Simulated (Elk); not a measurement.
## Pd: Fourier components of the all-electron density

```
Pd
1.0
     2.78367    0.00000    0.00000
    -1.39183    2.41072    0.00000
     0.00000    0.00000    4.62889
Pd
2
Cartesian
  1.3918 0.8036 3.4717
  0.0000 1.6071 1.1572
```

Atom numbers follow the list: Pd1, Pd2.

The cell is the one relaxed in the Materials Project (mp-2646997), not relaxed further here; entries there can be hypothetical.

Runs of this kind can end on a higher state of the open shell or of the magnetic order, so this needn't be the ground state of the method.

These are results of Elk 11.2.3 with local patches, DFT, PBE, all-electron APW+lo, Dirac cores, scalar-relativistic bands, not measurements.

Numerical set-up: a Γ-centred 12×12×6 k mesh, Fermi–Dirac smearing of 0.0272 eV, R·Kmax = 8 on the mean sphere radius, lmax = 10, spin-polarised from start moments Pd1 up, Pd2 up, ending with a cell moment of 0.87 μB; no run of a second program bears this one out, and levels, gaps and moments can depend on Elk's basis and start.

|F| is in electrons for the cell listed above (2 atoms), for atoms at rest (no thermal factor, no anomalous dispersion); h k l refer to that cell's reciprocal vectors, one member of each set of equal d and |F|. The magnetic column is the Fourier component of the spin density alone, without orbital moment.

**Question.** Which of the first 30 sets of reflections (by falling d) are absent or weaker than 0.005 e?

**Answer.** 0 0 1, 0 0 3, 2 -1 1, 2 -1 -3, 0 0 5, 3 0 -1, 2 -1 5.

**Question.** List the first reflections with d and |F|.

**Answer.** 
```csv
h k l,count,d (Å),sin θ/λ (1/Å),F modulus (e),magnetic F modulus (μB)
0 0 1,2,4.6289,0.108,0.00,0.000
1 0 0,6,2.4107,0.207,36.49,0.256
0 0 2,2,2.3144,0.216,71.94,0.497
0 1 -1,12,2.1381,0.234,60.53,0.379
0 1 2,12,1.6696,0.299,31.48,0.129
0 0 3,2,1.5430,0.324,0.00,0.000
1 1 0,6,1.3918,0.359,57.46,0.137
2 -1 1,12,1.3329,0.375,0.00,0.000
1 0 -3,12,1.2996,0.385,47.93,0.086
2 -2 0,6,1.2054,0.415,26.50,0.033
1 1 -2,12,1.1928,0.419,52.73,0.043
0 2 -1,12,1.1665,0.429,45.07,0.034
0 0 4,2,1.1572,0.432,51.74,0.079
2 -2 -2,12,1.0691,0.468,24.72,0.001
1 -1 -4,12,1.0433,0.479,24.32,0.012
2 -1 -3,12,1.0335,0.484,0.00,0.000
0 2 3,12,0.9499,0.526,39.85,0.022
0 0 5,2,0.9258,0.540,0.00,0.000
2 1 0,12,0.9112,0.549,22.41,0.005
2 -3 -1,24,0.8940,0.559,38.38,0.013
1 1 -4,12,0.8898,0.562,44.21,0.025
1 0 5,12,0.8642,0.579,37.57,0.002
1 2 2,24,0.8478,0.590,21.46,0.012
0 2 4,12,0.8348,0.599,21.27,0.018
0 3 0,6,0.8036,0.622,41.50,0.013
3 0 -1,12,0.7917,0.632,0.00,0.001
3 -2 -3,24,0.7846,0.637,35.45,0.028
0 0 6,2,0.7715,0.648,40.43,0.021
2 -1 5,12,0.7708,0.649,0.00,0.000
3 0 -2,12,0.7591,0.659,40.10,0.021
```

**Question.** What is F(000)?

**Answer.** The number of electrons in the cell, 92.

The Elk run behind this (2 atoms in its input) needed 5.1 min of wall time on one thread of Arm Neoverse N1. Command: `OMP_NUM_THREADS=1 elk`. The host was shared with other jobs, which can slow a run.
